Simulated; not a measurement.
## BiF3 under strains and displacements

The calculation used DFT PBE+D3(BJ), scalar-relativistic, plane waves, PAW.

Cutoff 420 eV; k points 4×4×4 on the computed 16-atom cell (Γ-centred); Gaussian smearing, width 0.02 eV; no spin polarisation.

Reference cell:

```yaml
crystal:
  lattice:
    - [5.85300, 0.00000, 0.00000]
    - [0.00000, 5.85300, 0.00000]
    - [0.00000, 0.00000, 5.85300]
  atoms:
    - { symbol: Bi, position: [0.73700, 0.73700, 0.73700] }
    - { symbol: Bi, position: [0.73700, 0.26300, 0.26300] }
    - { symbol: Bi, position: [0.26300, 0.26300, 0.73700] }
    - { symbol: Bi, position: [0.26300, 0.73700, 0.26300] }
    - { symbol: F, position: [0.00000, 0.00000, 0.00000] }
    - { symbol: F, position: [0.50000, 0.50000, 0.50000] }
    - { symbol: F, position: [0.00000, 0.50000, 0.50000] }
    - { symbol: F, position: [0.50000, 0.00000, 0.50000] }
    - { symbol: F, position: [0.50000, 0.50000, 0.00000] }
    - { symbol: F, position: [0.50000, 0.00000, 0.00000] }
    - { symbol: F, position: [0.00000, 0.50000, 0.00000] }
    - { symbol: F, position: [0.00000, 0.00000, 0.50000] }
    - { symbol: F, position: [0.25000, 0.25000, 0.25000] }
    - { symbol: F, position: [0.25000, 0.75000, 0.75000] }
    - { symbol: F, position: [0.75000, 0.75000, 0.25000] }
    - { symbol: F, position: [0.75000, 0.25000, 0.75000] }
```

Each variant moves atoms of this cell by the vectors given, if any (Å), and then applies a symmetric strain (tensor components, Cartesian axes). The reference cell isn't relaxed at this level. Energies are per atom at zero smearing, counted from the reference cell. Pressure is positive in compression.

1. strain (xx yy zz yz xz xy, %) 2.64 2.64 2.64 0.00 0.00 0.00; moves: Bi1 (0.156, 0.156, 0.156); Bi2 (0.156, -0.156, -0.156); Bi3 (-0.156, -0.156, 0.156); Bi4 (-0.156, 0.156, -0.156); F13 (0.075, 0.075, 0.075); F14 (0.075, -0.075, -0.075); F15 (-0.075, -0.075, 0.075); F16 (-0.075, 0.075, -0.075)
2. strain (xx yy zz yz xz xy, %) 7.00 4.89 3.10 -0.49 0.30 1.55; moves: Bi1 (0.003, 0.053, 0.020); Bi2 (0.086, 0.072, -0.109); Bi3 (-0.056, 0.077, -0.125); Bi4 (0.092, -0.014, -0.064); F5 (-0.013, -0.053, 0.256); F6 (-0.058, -0.083, 0.108); F7 (0.031, -0.082, -0.059); F8 (-0.005, -0.048, 0.099); F9 (0.057, -0.132, 0.047); F10 (-0.010, -0.035, 0.140); F11 (-0.167, 0.028, -0.038); F12 (-0.062, -0.067, -0.077); F13 (0.027, 0.181, -0.054); F14 (-0.013, -0.041, -0.038); F15 (0.170, 0.078, -0.085); F16 (-0.082, 0.067, -0.020)
3. strain (xx yy zz yz xz xy, %) 1.62 1.62 1.62 0.00 0.00 0.00; moves: Bi1 (0.005, 0.005, 0.005); Bi2 (0.005, -0.005, -0.005); Bi3 (-0.005, -0.005, 0.005); Bi4 (-0.005, 0.005, -0.005); F13 (-0.034, -0.034, -0.034); F14 (-0.034, 0.034, 0.034); F15 (0.034, 0.034, -0.034); F16 (0.034, -0.034, 0.034)

The reference cell has pressure -5.29 GPa, largest force 1.762 eV/Å and gap 3.81 eV.

| result | ΔE (meV/atom) | P (GPa) | largest force (eV/Å) | gap on mesh (eV) |
| --- | --- | --- | --- | --- |
| A | 166.4 | -13.90 | 2.24 | 2.57 |
| B | 39.8 | -9.84 | 1.81 | 3.48 |
| C | 94.0 | -11.73 | 2.29 | 3.13 |

Problem. Which variant gave which result?

Solution. A is 2, B is 3, C is 1. The pressure falls as the cell grows: from the smallest volume to the largest the variants are 3, 1, 2.

Spin-orbit coupling is left out, which matters for the bands of heavy elements.

Cost: 4 runs of about 2.3 core-minutes in all, on Intel Xeon Platinum 8175M (Skylake/Cascade Lake) (shared hosts).